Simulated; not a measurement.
# Nb: equation of state with LDA

Nb:

```xyz
1
Lattice="0.0000 2.1150 2.1150 2.1150 0.0000 2.1150 2.1150 2.1150 0.0000" Properties=species:S:1:pos:R:3 pbc="T T T"
Nb    0.0000    0.0000    0.0000
```

This isn't the form of Nb at room conditions, which is bcc.

```
Program             : unnamed code
Task                : equation of state
Functional          : LDA
Potentials or basis : all-electron LAPW, scalar-relativistic
Basis error allowed : 0.001 eV/atom
k mesh              : 11 × 11 × 11
Occupations         : fermi-dirac, width 0.05 eV
Spin                : no spin polarisation
```

The equilibrium volume is 17.69 Å³/atom (rough: see the caveat). The bulk modulus is 187 GPa (rough).

Energy against volume, from the lowest point:
| volume (Å³/atom) | energy (meV/atom) |
| --- | --- |
| 17.786 | 0.00 |
| 18.165 | 6.86 |
| 18.543 | 21.96 |
| 18.922 | 44.51 |
| 19.300 | 73.78 |
| 19.679 | 109.08 |
| 20.057 | 149.80 |

All runs of the series together: 28 s on 1 thread of Arm Neoverse V1, with other jobs on the host.

Caveat: the minimum lies near or beyond the end of the volumes run.
